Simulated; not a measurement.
Debugging a calculation of SiO$_{2}$

Someone meant to compute SiO$_{2}$ with LDA, plane waves and PAW and wrote this input. Its settings were carried over from an input for a code that works in rydberg.

```yaml
crystal:
  lattice:
    - [-2.37405, 2.37405, 3.744]
    - [2.37405, -2.37405, 3.744]
    - [2.37405, 2.37405, -3.744]
  atoms:
    - { symbol: Si, position: [0.0, 0.0, 0.0] }
    - { symbol: Si, position: [0.75, 0.25, 0.5] }
    - { symbol: O, position: [0.99838, 0.625, 0.87338] }
    - { symbol: O, position: [0.375, 0.24838, 0.37338] }
    - { symbol: O, position: [0.75162, 0.125, 0.12662] }
    - { symbol: O, position: [0.875, 0.00162, 0.62662] }
basis:
  ecutwfc: 30
kpoints:
  mp_grid: { grid: [8, 8, 8] }
hamiltonian:
  xc: lda
scf:
  occupations: { method: gaussian, width: 0.02 }
  max_iter: 63
output:
  forces: true
  stress: true
  eigenvalues: true
```

Command:

```bash
dft run input.yaml --threads 1 --pin off --max-ram 2560MiB --backend cpu --events-out ev --progress --plain --runs-dir out
```

The program printed (HF is the Harris–Foulkes energy, dr2 the density residual in eV):

```text
Pseudopotential: Si, paw, valence charge 4, recommended cutoff 420 eV (normal)
Pseudopotential: O, paw, valence charge 6, recommended cutoff 420 eV (normal)
Crystal: 6 atoms, lattice volume = 84.406 Å³
Basis set: ecut = 30 eV, 27 PW (Γ)
Bands: 22, of which v1, the nominal top of the filled ones, is band 16 counted from 1 (15 counted from 0)
Symmetry: 8 space group operations
Space group: I-42d (ITA 122), of the structure as read, at distance tolerance 4.4e-5 Å
k-points: 59 of 512 (time reversal used)
PAW frozen core: Si, regenerated for the run's functional, and the local potential with it (the file was generated under x = pbe(κ = 0.804, μ = 0.2195), c = pbe(β = 0.0667))
PAW frozen core: O, regenerated for the run's functional, and the local potential with it (the file was generated under x = pbe(κ = 0.804, μ = 0.2195), c = pbe(β = 0.0667))
Initial density: superposition of atomic densities, corrected by the library's trained network
SCF iter   1: HF=-3127.416564 eV  Δρ=7.73e-1  dr2=5.22e2
SCF iter   2: HF=-2747.014096 eV  Δρ=8.75e-2  dr2=1.09e1
SCF iter   3: HF=-2741.908118 eV  Δρ=1.96e-2  dr2=4.21e-1
automatic band count: iteration 3 solves 21 bands in place of 22: the levels show a gap, and the empty bands left out lie too high to hold charge; the band table lists the bands solved (type scf.n_extra_bands for more)
SCF iter   4: HF=-2741.797900 eV  Δρ=1.24e-3  dr2=3.82e-3
automatic band count: iteration 4 solves 22 bands in place of 21: the levels no longer show a gap clear of their residuals, so the SCF keeps every band
SCF iter   5: HF=-2741.795768 eV  Δρ=1.44e-4  dr2=2.11e-5
SCF iter   6: HF=-2741.795756 eV  Δρ=1.58e-5  dr2=1.26e-7
SCF iter   7: F=-2741.795756 eV  HF=-2741.795756 eV  Δρ=9.01e-7  dr2=6.49e-10
SCF 1 converged in 7 iterations: F = -2741.795756 eV  dr2 = 6.49e-10
SCF converged after 7 iterations
Free energy (F): -2741.795756 eV
E sigma→0 (E₀):  -2741.795682 eV
Entropy (-TS):   -0.000149 eV (-0.025 meV/atom)
Fermi energy:    16.606702 eV
--- Forces (eV/Å), atoms counted from 1 ---
  atom   1  Si     0.00000000    -0.00000000     0.00000000
  atom   2  Si     0.00000000     0.00000000     0.00000000
  atom   3  O      0.00000000    48.94643678     0.00000000
  atom   4  O     48.94643678    -0.00000000     0.00000000
  atom   5  O      0.00000000   -48.94643678     0.00000000
  atom   6  O    -48.94643678     0.00000000     0.00000000
--- Stress (GPa, compression-positive) ---
     -259.754337      -0.000000       0.000000
       -0.000000    -259.754337       0.000000
       -0.000000       0.000000    -254.201363
  P = ⅓ Tr σ = -257.9033 GPa (-2579.033 kbar)
```

**Question.** The run converged, but its numbers aren't those of the intended crystal and state. Why?

**Answer.** The fault is a cutoff meant in rydberg typed as eV. A bare number is read in eV; 1 Ry is 13.606 eV. The cure is a cutoff in eV, here the recommended one.

Mended input, as a difference (which also takes the iteration limit of the reference run):

```diff
 basis:
-  ecutwfc: 30
+  ecutwfc: 420
 scf:
-  max_iter: 63
```

The mended run converges, with a pressure of -2.94 GPa, a largest force of 0.288 eV/Å. The faulty run's energy lay 117 eV per atom higher.

The mended run took 11 s on 1 thread of Intel(R) Xeon(R) Platinum 8375C CPU @ 2.90GHz (Ice Lake), with other jobs on the host, peak memory 0.4 GiB.

This form isn't the usual stable structure of the compound.